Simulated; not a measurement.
# SiRu (Pm-3m): notebook

The runs below take SiRu through relaxation of cell and atoms, with PBEsol.

All numbers are computed with an electronic-structure code; they aren't measurements. Logs are shortened: lines on timing, memory, paths and dates and some standing lists are left out, and cuts for length are marked.

### 1 The crystal as given

It takes space group Pm-3m (No. 221, cubic). Conventional cell: a = 2.916 Å, b = 2.916 Å, c = 2.916 Å, α = 90.00°, β = 90.00°, γ = 90.00°. Ru (site symmetry m-3m) is surrounded by 8 Si at 2.53 Å. Si (site symmetry m-3m) has 8 Ru at 2.53 Å as nearest neighbours.

The cell comes from a database or a generator and needn't be the stable form of this composition.

### 2 Relaxation of cell and atoms, PBEsol

Input file input.yaml:

```yaml
crystal:
  lattice:
    - [2.91612407, 0.0, 0.0]
    - [0.0, 2.91612407, 0.0]
    - [0.0, 0.0, 2.91612407]
  atoms:
    - { symbol: Ru, position: [0.0, 0.0, 0.0] }
    - { symbol: Si, position: [0.5, 0.5, 0.5] }
kpoints:
  mp_grid: { grid: [9, 9, 9] }
scf:
  occupations: { method: fermi_dirac, width: 0.05 }
hamiltonian:
  xc: pbesol
  pseudopotentials: { kind: all_electron, lapw: { basis_error: 0.001 } }
output:
  forces: true
  stress: true
relax:
  f_tol: 0.02
  max_steps: 60
  cell: {}
```

Potentials or basis: all-electron LAPW, scalar-relativistic.

Command:

```sh
$ dft run input.yaml --threads 1 --pin off --max-ram 3072MiB --backend cpu --events-out ev --progress --plain --runs-dir out
```

What it wrote:

```text
Warning: RAYON_NUM_THREADS=1 ignored (pool sized by the plan → 1); use --threads N
The last accepted step is kept in <dir> (removed where the run ends without a failure and the disk answers)
LAPW: plane waves up to 8.408 Å⁻¹, error target 1.0e-3 eV per atom; small_component_spin mean_spin; Si in spheres of 1.099 Å, 12 of its electrons in bands, Dirac shells []; Ru in spheres of 1.351 Å, 26 of its electrons in bands, Dirac shells [] (how accurate: hamiltonian.pseudopotentials.lapw.basis_error, Limitations)
Engine: dft, aarch64-unknown-linux-gnu
Pseudopotentials: kind: all_electron
Pseudopotential: Ru, LAPW, valence charge 26, lapw/all_electron/scalar/gaussian/Ru, Koelling and Harmon's equation, gaussian nucleus
Pseudopotential: Si, LAPW, valence charge 12, lapw/all_electron/scalar/gaussian/Si, Koelling and Harmon's equation, gaussian nucleus
Functional definition: PBEsol
  exchange = pbesol_x
  correlation = pbesol_c
Crystal: 2 atoms, lattice volume = 24.798 Å³
Basis set: ecut = 269.37344045520655 eV, 251 PW (Γ), exchange–correlation at level 2
Bands: 23, of which v1, the nominal top of the filled ones, is band 19 counted from 1 (18 counted from 0)
Symmetry: 48 space group operations
Space group: Pm-3m (ITA 221), of the structure as read, at distance tolerance 2.9e-5 Å
k-points: 35 of 729
Non-local potential: Ru, projectors of the file, none
Non-local potential: Si, projectors of the file, none
Initial density: superposition of atomic densities (chi_scale 0.1, normalization cell, long waves kept (reshape's long-wave potential 0.00 eV rms))
Initial wavefunctions: plane waves of lowest kinetic energy (no species holds an atomic orbital)
Functional: x = pbesol(κ = 0.804, μ = 0.12345679012345678), c = pbesol(β = 0.046)
iter 1 solved again at ethr=1.27e-3 eV; its pass at ethr=1.00e-1 eV (dr2=4.84e-1 eV) is discarded
SCF iter   1: F=—  HF=-131113.107715 eV  |F-HF|=—  |Δ(HF+E_count)|=         —  Δρ=4.66e-2  dr2=4.86e-1  ethr=1.27e-3  ⟨swp⟩=2.1  Hψ=5293  notcnv=0
preconditioner: auto → none  [insulator: Δε(μ)=0.297 eV  Ē_g=9.054 eV  σ=0.050 eV  W_gap=0.67  n_scr=6 (ndim 8)  ℏωp=25.8 eV  f_vac=0.000  D(μ)=0.62/eV (n_scr^D=0)  ε∞_Penn≈9.1]
SCF iter   2: F=—  HF=-131113.148680 eV  |F-HF|=—  |Δ(HF+E_count)|=   4.10e-2  Δρ=5.56e-2  dr2=1.27e0  ethr=1.27e-3  ⟨swp⟩=3.0  Hψ=2636  notcnv=0
iter 3 solved again at ethr=4.95e-5 eV; its pass at ethr=1.27e-3 eV (dr2=1.88e-2 eV) is discarded
SCF iter   3: F=—  HF=-131112.422943 eV  |F-HF|=—  |Δ(HF+E_count)|=   7.26e-1  Δρ=1.11e-2  dr2=1.87e-2  ethr=4.95e-5  ⟨swp⟩=2.0  Hψ=3964  notcnv=0
SCF iter   4: F=—  HF=-131112.404289 eV  |F-HF|=—  |Δ(HF+E_count)|=         —  Δρ=1.14e-3  dr2=4.04e-4  ethr=4.92e-5  ⟨swp⟩=2.0  Hψ=2392  notcnv=0
the basis was enlarged: its passes take 703.3 KiB over the memory plan, 1 of 1 planned eigensolver slots
SCF iter   5: F=—  HF=-131112.403638 eV  |F-HF|=—  |Δ(HF+E_count)|=   6.51e-4  Δρ=4.63e-4  dr2=4.16e-5  ethr=1.06e-6  ⟨swp⟩=2.1  Hψ=2283  notcnv=0
SCF iter   6: F=—  HF=-131112.403600 eV  |F-HF|=—  |Δ(HF+E_count)|=   3.74e-5  Δρ=8.15e-5  dr2=1.28e-6  ethr=1.09e-7  ⟨swp⟩=2.0  Hψ=2276  notcnv=0
SCF iter   7: F=-131112.403600 eV  HF=-131112.403600 eV  |F-HF|=1.26e-8  |Δ(HF+E_count)|=   4.47e-7  Δρ=1.05e-5  dr2=1.70e-8  ethr=3.36e-9  ⟨swp⟩=2.0  Hψ=2276  notcnv=0
SCF 1 converged in 7 iterations: F = -131112.403600 eV  dr2 = 1.70e-8
relax step   1: F+E_penalty+E_count = -131112.40359992 eV  Δ(F+E_penalty+E_count) = +0.000e0 eV  max|allowed force component| = 1.315e-30 eV/Å  Δτ_max = 0.0000 Å  P = -1.441 GPa  Ω = 24.798 Å³  (7 SCF iters, accepted)
Crystal: 2 atoms, lattice volume = 24.646 Å³
Basis set: ecut = 270.48283031439956 eV, 251 PW (Γ), exchange–correlation at level 2
Initial density: handed on by an earlier stage of this run
Initial wavefunctions: those handed on with the density
iter 1 solved again at ethr=7.17e-8 eV; its pass at ethr=1.00e-1 eV (dr2=2.73e-5 eV) is discarded
SCF iter   1: F=—  HF=-131112.404174 eV  |F-HF|=—  |Δ(HF+E_count)|=         —  Δρ=2.51e-4  dr2=2.58e-5  ethr=7.17e-8  ⟨swp⟩=4.3  Hψ=4253  notcnv=0
preconditioner: auto → none  [insulator: Δε(μ)=0.196 eV  Ē_g=9.090 eV  σ=0.050 eV  W_gap=0.65  n_scr=6 (ndim 8)  ℏωp=25.9 eV  f_vac=0.000  D(μ)=0.38/eV (n_scr^D=0)  ε∞_Penn≈9.1]
iter 2 solved again at ethr=3.51e-9 eV; its pass at ethr=6.80e-8 eV (dr2=1.34e-6 eV) is discarded
SCF iter   2: F=—  HF=-131112.404167 eV  |F-HF|=—  |Δ(HF+E_count)|=   7.35e-6  Δρ=6.53e-5  dr2=1.35e-6  ethr=3.51e-9  ⟨swp⟩=2.0  Hψ=3922  notcnv=0
SCF iter   3: F=—  HF=-131112.404164 eV  |F-HF|=—  |Δ(HF+E_count)|=   2.53e-6  Δρ=7.54e-5  dr2=2.21e-6  ethr=3.51e-9  ⟨swp⟩=2.8  Hψ=2324  notcnv=0
SCF iter   4: F=—  HF=-131112.404164 eV  |F-HF|=—  |Δ(HF+E_count)|=   6.62e-7  Δρ=3.34e-5  dr2=4.26e-7  ethr=3.51e-9  ⟨swp⟩=2.0  Hψ=2276  notcnv=0
SCF iter   5: F=-131112.404163 eV  HF=-131112.404163 eV  |F-HF|=2.38e-8  |Δ(HF+E_count)|=   1.38e-7  Δρ=7.27e-6  dr2=1.90e-8  ethr=1.12e-9  ⟨swp⟩=2.0  Hψ=2276  notcnv=0
SCF 2 converged in 5 iterations: F = -131112.404163 eV  dr2 = 1.90e-8
relax step   2: F+E_penalty+E_count = -131112.40416337 eV  Δ(F+E_penalty+E_count) = -5.634e-4 eV  max|allowed force component| = 3.123e-31 eV/Å  Δτ_max = 0.0000 Å  P = +0.266 GPa  Ω = 24.646 Å³  (5 SCF iters, accepted)
Crystal: 2 atoms, lattice volume = 24.669 Å³
Basis set: ecut = 270.3103271035366 eV, 251 PW (Γ), exchange–correlation at level 2
iter 1 solved again at ethr=1.22e-9 eV; its pass at ethr=1.00e-1 eV (dr2=4.62e-7 eV) is discarded
SCF iter   1: F=—  HF=-131112.404183 eV  |F-HF|=—  |Δ(HF+E_count)|=         —  Δρ=3.10e-5  dr2=3.98e-7  ethr=1.22e-9  ⟨swp⟩=4.9  Hψ=4369  notcnv=0
preconditioner: auto → none  [insulator: Δε(μ)=0.195 eV  Ē_g=9.083 eV  σ=0.050 eV  W_gap=0.65  n_scr=6 (ndim 8)  ℏωp=25.9 eV  f_vac=0.000  D(μ)=0.38/eV (n_scr^D=0)  ε∞_Penn≈9.1]
iter 2 solved again at ethr=1.83e-11 eV; its pass at ethr=1.05e-9 eV (dr2=6.97e-9 eV) is discarded
SCF iter   2: F=—  HF=-131112.404183 eV  |F-HF|=—  |Δ(HF+E_count)|=   1.65e-7  Δρ=5.57e-6  dr2=7.06e-9  ethr=1.83e-11  ⟨swp⟩=2.1  Hψ=3928  notcnv=0
SCF iter   3: F=-131112.404183 eV  HF=-131112.404183 eV  |F-HF|=6.89e-8  |Δ(HF+E_count)|=   1.79e-8  Δρ=1.01e-5  dr2=4.07e-8  ethr=1.83e-11  ⟨swp⟩=3.0  Hψ=2478  notcnv=0
SCF 3 converged in 3 iterations: F = -131112.404183 eV  dr2 = 4.07e-8
relax step   3: F+E_penalty+E_count = -131112.40418275 eV  Δ(F+E_penalty+E_count) = -1.938e-5 eV  max|allowed force component| = 1.315e-31 eV/Å  Δτ_max = 0.0000 Å  P = -0.002 GPa  Ω = 24.669 Å³  (3 SCF iters, accepted)
iter 1 solved again at ethr=7.78e-11 eV; its pass at ethr=1.00e-1 eV (dr2=2.95e-8 eV) is discarded
SCF iter   1: F=—  HF=-131112.404183 eV  |F-HF|=—  |Δ(HF+E_count)|=         —  Δρ=1.01e-5  dr2=4.07e-8  ethr=7.78e-11  ⟨swp⟩=4.3  Hψ=4350  notcnv=0
SCF iter   2: F=-131112.404183 eV  HF=-131112.404183 eV  |F-HF|=8.12e-8  |Δ(HF+E_count)|=   1.73e-8  Δρ=7.64e-6  dr2=2.20e-8  ethr=7.78e-11  ⟨swp⟩=2.9  Hψ=2390  notcnv=0
SCF 4 converged in 2 iterations: F = -131112.404183 eV  dr2 = 2.20e-8
relax step   4: F+E_penalty+E_count = -131112.40418280 eV  Δ(F+E_penalty+E_count) = -4.796e-8 eV  max|allowed force component| = 2.630e-31 eV/Å  Δτ_max = 0.0000 Å  P = -0.002 GPa  Ω = 24.669 Å³  stress off target by 2.45e-3 GPa  SCF on the basis re-selected at this cell (its energy is not comparable with the rows above)  (2 SCF iters)
basis re-selected at this cell: Δ(F+E_penalty+E_count) = -4.796e-8 eV, ΔP = -0.001 GPa vs the last step (what re-selecting the basis moved, after the strain that the cell walked since its last selection, with what the two solves' SCF thresholds leave and, on support functions, any second-order correction that the steps lacked; it is no measure of the basis error at this ecutwfc). This SCF's stress stands 2.45e-3 GPa from its target on what of the cell is left free (relax.cell.stress_tol is 5.00e-2 GPa) and its largest allowed force component is 2.63e-31 eV/Å (relax.f_tol is 2.00e-2 eV/Å): within both
SCF converged after 2 iterations
Free energy (F): -131112.404183 eV
Harris-Foulkes:  -131112.404183 eV  (|F-HF|=8.12e-8)
Internal energy: -131112.401020 eV  (E = F + TS)
E sigma→0 (E₀):  -131112.402602 eV
Entropy (-TS):   -0.003162 eV (-1.581 meV/atom)
Fermi energy:    21.934278 eV
--- Per-component energies (eV) ---
  E_band       = -3136.858642
  E_kinetic    = 136035.831635
  E_xc         = -4135.771831
  E_electrostatic = -263012.460825  (all electrons and nuclei)
  E_smearing   = -0.003162  (= −TS)
  E_closure    = 0.000000  (closes the sum)
  E_atoms      = -131095.057009  (free atoms, spherical and without spin; not in F)
  Σ components = -131112.404183   (vs F -131112.404183, Δ=0.00e0)
  Basis errors (estimates in eV, not in F): energy 3.0e-4 per atom: plane waves 2.6e-4 (1.4e-4 summed), levels above the bands 1.3e-54, relativity 1.6e-8, radial functions 3.9e-5, core shells 8.1e-7; eigenvalues (radial functions only) 8.7e-7; not estimated: angular momenta, meshes, grids; target (lapw.basis_error) 1.0e-3; muffin-tin radii Si 1.097 Å, Ru 1.349 Å
--- Forces (eV/Å), atoms counted from 1 ---
  atom   1  Ru     0.00000000     0.00000000     0.00000000
  atom   2  Si     0.00000000     0.00000000     0.00000000
  max |Σ_I F_I| component: 1.58e-30 eV/Å
--- Stress (GPa, compression-positive) ---
       -0.002452       0.000000      -0.000000
        0.000000      -0.002452       0.000000
       -0.000000       0.000000      -0.002452
  P = ⅓ Tr σ = -0.0025 GPa (-0.025 kbar)
--- Relaxed structure (3 steps of the walk, 3 accepted, 1 SCFs on fresh bases) ---
  F+E_penalty+E_count = -131112.40418280 eV   max|allowed force component| = 2.630e-31 eV/Å   (the final SCF, on the basis selected at the relaxed cell)
  cell:  # Å, volume = 24.6693 Å³
    - [2.911066088735417, -2.0061770254033706e-36, 2.0061770254033706e-36]
    - [-2.0061770254033706e-36, 2.911066088735417, 0.0]
    - [2.0061770254033706e-36, 0.0, 2.911066088735417]
  atoms:
    - { symbol: Ru, position: [-7.705153191413396e-35, 2.0638803191285763e-35, 3.910600448626785e-50] }
    - { symbol: Si, position: [0.49999999999999994, 0.49999999999999994, 0.49999999999999994] }
```

Run time: 18 s. Hardware: 1 thread of Arm Neoverse V1, shared host; peak memory 0.29 GiB.

Results:

| Property | Result |
| --- | --- |
| Free energy | -131112.4042 eV |
| Relaxed volume | 12.33 Å³/atom |
| Relaxed cell | a = 2.911 Å, b = 2.911 Å, c = 2.911 Å, α = 90.00°, β = 90.00°, γ = 90.00° |
| Space group after relaxing (to 0.05 Å) | Pm-3m (No. 221) |
| Energy gained by relaxing | 0.3 meV/atom |
| Ionic steps | 4 |
| Pressure after relaxing | 0.0 GPa |

The path:
```
step  energy change (eV)  largest force (eV/Å)  volume (Å³)
   1              0.0000                0.0000        24.80
   2             -0.0006                0.0000        24.65
   3             -0.0006                0.0000        24.67
   4             -0.0006                0.0000        24.67
```

Final structure:
```
Ru Si
1.0
     2.91107    0.00000    0.00000
     0.00000    2.91107    0.00000
     0.00000    0.00000    2.91107
Ru Si
1 1
Cartesian
  0.0000 0.0000 0.0000
  1.4555 1.4555 1.4555
```

### 3 Relaxation of cell and atoms, PBEsol, target pressure 5 GPa, at which the enthalpy is minimised

Edit input.yaml of step 2 so:

```diff
@@ -21,2 +21,2 @@
   max_steps: 60
-  cell: {}
+  cell: { p_target: 5 }
```

Potentials or basis: all-electron LAPW, scalar-relativistic.

Command:

```sh
$ dft run input.yaml --threads 1 --pin off --max-ram 3072MiB --backend cpu --events-out ev --progress --plain --runs-dir out
```

Run time: 22 s. Hardware: 1 thread of Arm Neoverse V1, shared host; peak memory 0.29 GiB.

The run converged. Its results:

```yaml
Free_energy: -131112.3977 eV
Relaxed_volume: 12.12 Å³/atom
Relaxed_cell: a = 2.894 Å, b = 2.894 Å, c = 2.894 Å, α = 90.00°, β = 90.00°, γ = 90.00°
Space_group_after_relaxing_to_0.05_Å: Pm-3m (No. 221)
Energy_change_on_relaxing_the_enthalpy_is_what_falls: +2.9 meV/atom
Ionic_steps: 5
Pressure_after_relaxing: 5.0 GPa
```

Step by step:
| step | energy change (eV) | largest force (eV/Å) | volume (Å³) |
| --- | --- | --- | --- |
| 1 | 0.0000 | 0.0000 | 24.80 |
| 2 | 0.0104 | 0.0000 | 24.12 |
| 3 | 0.0058 | 0.0000 | 24.25 |
| 4 | 0.0059 | 0.0000 | 24.25 |
| 5 | 0.0059 | 0.0000 | 24.25 |

Final structure:
```
Ru Si
1.0
     2.89438    0.00000    0.00000
     0.00000    2.89438    0.00000
     0.00000    0.00000    2.89438
Ru Si
1 1
Direct
  0.00000 0.00000 0.00000
  0.50000 0.50000 0.50000
```

### 4 Relaxation of cell and atoms, PBEsol, target pressure 10 GPa, at which the enthalpy is minimised

Edit input.yaml of step 3 so:

```diff
@@ -21,2 +21,2 @@
   max_steps: 60
-  cell: { p_target: 5 }
+  cell: { p_target: 10 }
```

Command:

```sh
$ dft run input.yaml --threads 1 --pin off --max-ram 3072MiB --backend cpu --events-out ev --progress --plain --runs-dir out
```

Run time: 22 s. Hardware: 1 thread of Arm Neoverse V1, shared host; peak memory 0.29 GiB.

The run converged. Its results:

```yaml
Free_energy: -131112.3796 eV
Relaxed_volume: 11.93 Å³/atom
Relaxed_cell: a = 2.879 Å, b = 2.879 Å, c = 2.879 Å, α = 90.00°, β = 90.00°, γ = 90.00°
Space_group_after_relaxing_to_0.05_Å: Pm-3m (No. 221)
Energy_change_on_relaxing_the_enthalpy_is_what_falls: +12.0 meV/atom
Ionic_steps: 5
Pressure_after_relaxing: 10.0 GPa
```

Step by step:
| step | energy change (eV) | largest force (eV/Å) | volume (Å³) |
| --- | --- | --- | --- |
| 1 | 0.0000 | 0.0000 | 24.80 |
| 2 | 0.0426 | 0.0000 | 23.61 |
| 3 | 0.0230 | 0.0000 | 23.87 |
| 4 | 0.0240 | 0.0000 | 23.86 |
| 5 | 0.0240 | 0.0000 | 23.86 |

Final structure:
```cif
data_structure
_symmetry_space_group_name_H-M 'P 1'
_symmetry_Int_Tables_number 1
_cell_length_a 2.8789
_cell_length_b 2.8789
_cell_length_c 2.8789
_cell_angle_alpha 90.000
_cell_angle_beta 90.000
_cell_angle_gamma 90.000
_cell_volume 23.86
loop_
_atom_site_label
_atom_site_type_symbol
_atom_site_fract_x
_atom_site_fract_y
_atom_site_fract_z
_atom_site_occupancy
Ru1 Ru 0.00000 0.00000 0.00000 1
Si1 Si 0.50000 0.50000 0.50000 1
```

### 5 Overview

```csv
cell,pressure (GPa)
relaxed,0.0
relaxed to 5 GPa,5.0
relaxed to 10 GPa,10.0
```

Alike in all rows: task relaxation of cell and atoms; level PBEsol; potentials or basis all-electron LAPW, scalar-relativistic; no spin polarisation; k mesh 9 × 9 × 9; smearing fermi-dirac 0.05 eV; basis error allowed 0.001 eV/atom.

Compare energies only between runs with the same functional and basis.
